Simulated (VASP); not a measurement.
The system is In2Se3.

```xyz
5
Lattice="3.9754 0.0000 0.0000 1.9861 3.4440 0.0000 0.0164 0.0283 9.8641" Properties=species:S:1:pos:R:3 pbc="T T T"
In    3.9765    2.2985    1.8705
In    2.0014    1.1738    7.9936
Se    3.9893    2.3226    6.6715
Se    1.9886    1.1498    3.1926
Se    0.0000    0.0000    0.0000
```

The cell comes from a database or a generator and needn't be the stable form of this composition.

| Quantity | Value |
| --- | --- |
| Program | VASP 6.6.1 |
| Task | single point |
| Functional | PBE |
| Potentials or basis | VASP PAW PBE potentials, release 64 (In_d, Se) |
| Cutoff | 520 eV |
| k mesh | 8 × 8 × 3 |
| Occupations | fermi-dirac, width 0.05 eV |
| Spin | no spin polarisation |

On this cell: pressure 1.9 GPa; largest force 0.250 eV/Å; band gap on the k mesh 0.22 eV, indirect (least direct gap 0.57 eV).

The same run follows on a disturbed copy (atoms moved at random, drawn with an rms of 0.05 Å):

```
In Se
1.0
     3.97541    0.00000    0.00000
     1.98610    3.44403    0.00000
     0.01644    0.02833    9.86408
In Se
2 3
Direct
  0.67465 0.65325 0.19312
  0.33610 0.33264 0.81564
  0.67942 0.67151 0.67477
  0.33068 0.33284 0.32252
  0.01350 0.98423 0.00166
```

Task: What does the disturbed cell give?

Result: The energy moves by +5.7 meV/atom; pressure 1.9 GPa; largest force 0.604 eV/Å; band gap on the k mesh 0.16 eV, indirect (least direct gap 0.53 eV).

Forces in eV/Å, atoms in the order of the input:
```
In  -0.094  0.280 -0.416
In   0.171  0.051 -0.288
Se  -0.191 -0.045  0.127
Se   0.088 -0.247  0.544
Se   0.027 -0.039  0.033
```

Stress tensor (GPa, compression positive):
```
 2.13 -0.21  0.48
-0.21  1.70 -0.25
 0.48 -0.25  1.75
```

Caveats: spin-orbit coupling is left out, which moves the levels of the heavy elements; an odd mesh through Γ misses points on the zone boundary, where band edges often lie.

Cost: of two timed runs behind this (PBE single point; inputs of 5 atoms), the shorter took 7.3 min of wall time and the longer 13 min, on one MPI rank of Intel Xeon Platinum 8259CL (Skylake/Cascade Lake). Launch command: `mpirun -np 1 vasp_std > vasp.out`. The hosts were shared with other jobs, which can slow a run.
